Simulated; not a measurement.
# ZrS: reference runs

How does ZrS come out in PBE? The cell is run as given.

Everything below comes from runs of the program. Logs are shortened: lines on timing, memory, paths and dates and some standing lists are left out, and cuts for length are marked.

### Step 1. The cell of the first run

The cell holds a slab with vacuum, 8 atoms: a = 3.550 Å, b = 3.550 Å, c = 25.222 Å, α = 90.00°, β = 90.00°, γ = 90.00°.

### Step 2. Single point, PBE (the (0 0 1) slab of ZrS, cut from the database cell, not relaxed)

The input, input.yaml:

```yaml
crystal:
  lattice:
    - [3.55, 0.0, 0.0]
    - [0.0, 3.55, 0.0]
    - [0.0, 0.0, 25.2222]
  atoms:
    - { symbol: S, position: [0.0, 0.5, 0.2973570902] }
    - { symbol: Zr, position: [0.5, 0.0, 0.327378262] }
    - { symbol: Zr, position: [0.0, 0.5, 0.4224453061] }
    - { symbol: S, position: [0.5, 0.0, 0.4524664779] }
    - { symbol: S, position: [0.0, 0.5, 0.5475335221] }
    - { symbol: Zr, position: [0.5, 0.0, 0.5775546939] }
    - { symbol: Zr, position: [0.0, 0.5, 0.672621738] }
    - { symbol: S, position: [0.5, 0.0, 0.7026429098] }
hamiltonian:
  xc: pbe
  pseudopotentials: { kind: paw }
kpoints:
  mp_grid: { grid: [8, 8, 1] }
scf:
  occupations: { method: fermi_dirac, width: 0.05 }
output:
  forces: true
  eigenvalues: true
  write_density: true
  write_potential: true
  elf: true
  volumetric_format: npy
efield:
  axis: 3
  dipole_correction: true
  ramp_width: 0.04
```

Potentials or basis: built-in PAW.

Command:

```bash
$ dft run input.yaml --threads 4 --pin off --max-ram 11264MiB --backend cpu --events-out ev --progress --plain --runs-dir out
```

Standard output:

```text
Warning: RAYON_NUM_THREADS=4 ignored (pool sized by the plan → 4); use --threads N
Engine: dft, aarch64-unknown-linux-gnu
Pseudopotentials: kind: paw
Pseudopotential: S, paw, valence charge 6, recommended cutoff 420 eV (normal), S.paw
Pseudopotential: Zr, paw, valence charge 12, recommended cutoff 420 eV (normal), Zr.paw
Functional definition: PBE
  parameter kappa = 0.804
  parameter beta = 0.06672455060314922
  exchange = pbe_x(kappa = kappa, mu = beta*pi^2/3)
  correlation = pbe_c(beta = beta)
Crystal: 8 atoms, lattice volume = 317.863 Å³
Basis set: ecut = 420 eV, 6185 PW (Γ), exchange–correlation on 48×48×360 points (8 copies of the dense FFT grid, shifted against one another)
Bands: 44, of which v1, the nominal top of the filled ones, is band 36 counted from 1 (35 counted from 0)
Symmetry: 8 space group operations
k-points: 15 of 64
Non-local potential: S, projectors of the file, l = 0: 2, l = 1: 2, l = 2: 2
Non-local potential: Zr, projectors of the file, l = 0: 3, l = 1: 2, l = 2: 2, l = 3: 2
PAW form: soft (Blöchl's): semilocal exchange-correlation on the pseudo side does not see the compensation charge
PAW one-centre angular grid: S, 110 points (default); XC on 64 Gauss nodes
PAW one-centre angular grid: Zr, 590 points (default); XC on 64 Gauss nodes
Initial density: superposition of atomic densities (neutral atoms: chi_scale 0, normalization atom), corrected by the library's trained network
Initial wavefunctions: pseudopotential atomic-orbital guess
Functional: x = pbe(κ = 0.804, μ = 0.2195149727645171), c = pbe(β = 0.06672455060314922)
SCF iter   1: F=—  HF=-20354.243904 eV  |F-HF|=—  |Δ(HF+E_count)|=         —  Δρ=3.27e-3  dr2=7.50e-2  ethr=1.77e-3  p=-0.000 e·Å  D=-1.46e-14 V/Å  ΔV_dip=0.00 eV  dr2_dipole=1.94e-6  V_vac-E_F(+/−)=3.80/3.80 eV  ⟨swp⟩=7.9  Hψ=2922  notcnv=0
efield: sawtooth ramp at fractional position 0.9800 (placed from the atoms, in the widest stretch of the axis that holds none; the zero of the levels goes with the place), width 0.0400; the density the first Hamiltonian is built on has a dipole p = -0.000 e·Å; the dipole correction subtracts the counter field D = -1.46e-14 V/Å, which shifts the + side's vacuum level by +0.00 eV against the − side's; the planar-averaged density in the ramp window peaks in size at 6.0e-5 e/Å³
preconditioner: auto → LDOS  [metal: Δε(μ)=0.097 eV  Ē_g=7.060 eV  σ=0.050 eV  W_gap=0.39  n_scr=52 (ndim 8)  ℏωp=13.2 eV  f_vac=0.463  D(μ)=3.72/eV (n_scr^D=10)  β→1.0]
SCF iter   2: F=—  HF=-20354.250922 eV  |F-HF|=—  |Δ(HF+E_count)|=   7.02e-3  Δρ=1.40e-3  dr2=2.21e-2  ethr=1.04e-4  p=0.000 e·Å  D=2.22e-5 V/Å  ΔV_dip=-0.00 eV  dr2_dipole=3.12e-6  V_vac-E_F(+/−)=3.74/3.74 eV  ⟨swp⟩=2.2  Hψ=1172  notcnv=0  defer=7
SCF iter   3: F=—  HF=-20354.248666 eV  |F-HF|=—  |Δ(HF+E_count)|=   2.26e-3  Δρ=3.82e-4  dr2=8.58e-4  ethr=3.06e-5  p=-0.000 e·Å  D=-1.71e-7 V/Å  ΔV_dip=0.00 eV  dr2_dipole=4.75e-8  V_vac-E_F(+/−)=3.71/3.71 eV  ⟨swp⟩=2.0  Hψ=908  notcnv=0  defer=7
SCF iter   4: F=—  HF=-20354.248549 eV  |F-HF|=—  |Δ(HF+E_count)|=   1.17e-4  Δρ=1.08e-4  dr2=4.27e-5  ethr=1.19e-6  p=-0.000 e·Å  D=-2.96e-6 V/Å  ΔV_dip=0.00 eV  dr2_dipole=1.23e-8  V_vac-E_F(+/−)=3.71/3.71 eV  ⟨swp⟩=3.3  Hψ=1414  notcnv=0  defer=7
SCF iter   5: F=—  HF=-20354.248739 eV  |F-HF|=—  |Δ(HF+E_count)|=   1.90e-4  Δρ=2.45e-5  dr2=3.02e-6  ethr=5.93e-8  p=-0.000 e·Å  D=-8.31e-7 V/Å  ΔV_dip=0.00 eV  dr2_dipole=6.73e-10  V_vac-E_F(+/−)=3.71/3.71 eV  ⟨swp⟩=2.2  Hψ=1009  notcnv=0  defer=7
SCF iter   6: F=—  HF=-20354.248739 eV  |F-HF|=—  |Δ(HF+E_count)|=   5.91e-7  Δρ=6.50e-6  dr2=1.26e-7  ethr=4.19e-9  p=-0.000 e·Å  D=-3.40e-7 V/Å  ΔV_dip=0.00 eV  dr2_dipole=2.62e-11  V_vac-E_F(+/−)=3.71/3.71 eV  ⟨swp⟩=2.0  Hψ=939  notcnv=0  defer=7
SCF iter   7: F=-20354.248740 eV  HF=-20354.248740 eV  |F-HF|=4.55e-9  |Δ(HF+E_count)|=   1.96e-7  Δρ=1.48e-6  dr2=8.21e-9  ethr=1.39e-10  p=-0.000 e·Å  D=-9.09e-8 V/Å  ΔV_dip=0.00 eV  dr2_dipole=1.17e-13  V_vac-E_F(+/−)=3.71/3.71 eV  ⟨swp⟩=14.7  Hψ=5439  notcnv=0
SCF 1 converged in 7 iterations: F = -20354.248740 eV  dr2 = 8.21e-9
WARN: The output density's exchange-correlation potential varies sharply where the density is thin. Do not read a vacuum level from v_tot or v_xc, or from such a field of the output density. On a cell that repeats whose density bears no net charge and no dipole along the vacuum's axis use v_es (v_loc + v_h of the components); under efield.dipole_correction with no amplitude use v_es + v_field, which holds any external_charges[].barrier, or the levels of the report's work_function block, which leave it out; under a non-zero efield.amplitude the vacuum is tilted and has no level; on a cell that repeats and bears such a dipole with no correction it is tilted too, and efield.dipole_correction with no amplitude gives each side of its ramp a level where efield: is served; in a cell that repeats whose density bears a net charge (total_charge, or a fill off its count) it is curved and has none; of a slab under crystal.periodic whose density bears no net charge use v_es, which has a level on each side, short of where the two are joined; of another it falls or rises all the way out and has none; of a slab beside external_charges read slab_vacuum_level instead, which it has where they leave it neutral. The grid or the basis barely resolves most such structure, and the values can differ between equally converged runs; as a rule a tighter scf.convergence.dr2_threshold does not remove it. Where the density itself ripples (under the LDA too) a higher basis.ecutwfc lessens it. The files hold the spikes' plane waves up to the density's cutoff. Files: v_tot_of_output_density and the like, and their columns of v_z.tsv (output.write_potential); v_xc_of_output_density and the like, and their columns of v_comp_z.tsv (output.write_potential_components). Measured: with its Gaussian average of σ = 0.25 Å subtracted twice, the exchange-correlation potential is over 0.1 eV at 132 of the grid points where the equally averaged density (valence and model cores) is under 1e-3 e/Å³, and 0.401 eV at the most among them, at an averaged density of 3.2e-8 e/Å³. The input density's (outcome.potential() and, of a run that writes arrays, v_tot and v_xc) is over 0.1 eV, so measured, at 2 points of its own thin density, 0.116 eV at the most. See output.write_potential in the manual, Limitations
SCF converged after 7 iterations
Free energy (F): -20354.248740 eV
Harris-Foulkes:  -20354.248740 eV  (|F-HF|=4.55e-9)
Internal energy: -20354.217139 eV  (E = F + TS)
E sigma→0 (E₀):  -20354.232939 eV
Entropy (-TS):   -0.031601 eV (-3.950 meV/atom)
Fermi energy:    4.499366 eV
Dipole field:    D = -0.000000 V/Å  (p = -0.000001 e·Å, saw-weighted, corrected)
Work function:   Φ+ = 3.7073 eV   Φ− = 3.7073 eV
Levels:          The Fermi level and band energies are counted from a zero that moves with the ramp; work functions are not
--- Per-component energies (eV) ---
  E_band       = -981.266994
  E_kinetic    = 1756.654605
  E_local      = -44769.523930  (includes V_loc(G=0)·N_el)
  E_nonlocal   = 430.658096
  E_hartree    = 21527.766214
  E_xc         = -1035.787486
  E_vxc        = -1114.610114  (∫ρ·V_xc dr)
  E_paw        = -14216.482369  (= ΣΔE_a)
  E_vpaw       = -339.978180  (= ΣTr[D̂ρ^β])
  E_aug_tail   = 0.000105  (compensation charges beyond the density's cutoff)
  E_efield     = 0.000000  (sawtooth field / dipole correction)
  E_vefield    = 0.000000  (∫n·V_field dr)
  E_ewald      = 15952.497627
  E_smearing   = -0.031601  (= −TS)
  E_closure    = 0.000000  (closes the sum)
  Σ components = -20354.248740   (vs F -20354.248740, Δ=0.00e0)
--- Forces (eV/Å), atoms counted from 1 ---
  atom   1  S      0.00000000     0.00000000     0.02520539
  atom   2  Zr     0.00000000     0.00000000     0.99706087
  atom   3  Zr     0.00000000     0.00000000    -0.62329781
  atom   4  S      0.00000000     0.00000000     0.22064936
  atom   5  S      0.00000000     0.00000000    -0.22064963
  atom   6  Zr     0.00000000     0.00000000     0.62329817
  atom   7  Zr     0.00000000     0.00000000    -0.99706134
  atom   8  S      0.00000000     0.00000000    -0.02520584
  max |Σ_I F_I| component: 8.37e-7 eV/Å
--- Band table (eV; the first three rows and the last of 15) ---
  k-point 0: bands = ["-45.4073", "-45.4073", "-45.2983", "-45.2977", "-23.5194", "-23.5152", "-23.3618", "-23.3618", "-23.3615", "-23.3615", "-23.3027", "-23.2848", "-23.2378", "-23.2378", "-23.2358", "-23.2358", "-10.4249", "-9.9749", "-9.9350", "-9.6569", "-1.7820", "-0.7096", "-0.6289", "0.3986", "0.7037", "0.7037", "1.1908", "1.1908", "1.2119", "1.2119", "1.6250", "1.6250", "1.8494", "1.9344", "2.8434", "2.9900", "3.9652", "4.9322", "5.1314", "5.1314", "5.1326", "5.1326", "5.1366", "5.1709"]
  k-point 1: bands = ["-45.4048", "-45.4048", "-45.2965", "-45.2960", "-23.5135", "-23.5107", "-23.4138", "-23.4109", "-23.3554", "-23.3552", "-23.2928", "-23.2789", "-23.2677", "-23.2663", "-23.2358", "-23.2338", "-10.2986", "-9.8587", "-9.8253", "-9.5647", "-1.6580", "-0.8308", "-0.6133", "-0.2049", "0.4984", "0.5212", "0.5464", "0.7899", "0.9173", "0.9433", "0.9823", "1.3083", "2.4592", "2.5799", "3.4524", "3.5295", "4.1493", "4.6277", "4.7053", "4.8053", "4.9045", "5.0516", "5.4120", "5.5087"]
  k-point 2: bands = ["-45.3988", "-45.3988", "-45.2922", "-45.2918", "-23.5127", "-23.5114", "-23.5078", "-23.5045", "-23.3514", "-23.3460", "-23.3397", "-23.3396", "-23.2745", "-23.2677", "-23.2311", "-23.2296", "-9.9637", "-9.5647", "-9.5455", "-9.3476", "-1.5877", "-1.3761", "-0.9261", "-0.8454", "-0.4677", "-0.0157", "0.0525", "0.1972", "0.4373", "0.4956", "0.6779", "0.9234", "3.2972", "3.3336", "4.0428", "4.5057", "4.5547", "4.6761", "4.6995", "4.7788", "4.7910", "5.0869", "5.6353", "5.8967"]
  k-point 14: bands = ["-45.3763", "-45.3763", "-45.2721", "-45.2721", "-23.5712", "-23.5712", "-23.5703", "-23.5703", "-23.4206", "-23.4206", "-23.4131", "-23.4131", "-23.4096", "-23.4096", "-23.2916", "-23.2916", "-9.4149", "-9.4149", "-9.3198", "-9.3198", "-1.4669", "-1.4669", "-0.7592", "-0.7592", "-0.7533", "-0.7533", "-0.0915", "-0.0915", "-0.0823", "-0.0823", "0.4909", "0.4909", "2.8660", "2.8660", "2.9075", "2.9075", "5.5225", "5.5225", "6.5099", "6.5099", "7.5859", "7.5859", "7.6222", "7.6222"]
```

It took 7.4 s on 4 threads of Arm Neoverse V1, shared host; peak memory 0.7 GiB.

Results:

| Item | Value |
| --- | --- |
| Free energy | -20354.2487 eV |
| Largest force | 0.997 eV/Å |
| Band gap on the k mesh | none (metal or under the smearing width) |
| Work function of the upper face | 3.71 eV |
| Work function of the lower face | 3.71 eV |
| Dipole across the slab | 0.000 e·Å |

Forces in eV/Å, atoms in the order of the input:
```
S    0.000  0.000  0.025
Zr   0.000  0.000  0.997
Zr   0.000  0.000 -0.623
S    0.000  0.000  0.221
S    0.000  0.000 -0.221
Zr   0.000  0.000  0.623
Zr   0.000  0.000 -0.997
S    0.000  0.000 -0.025
```
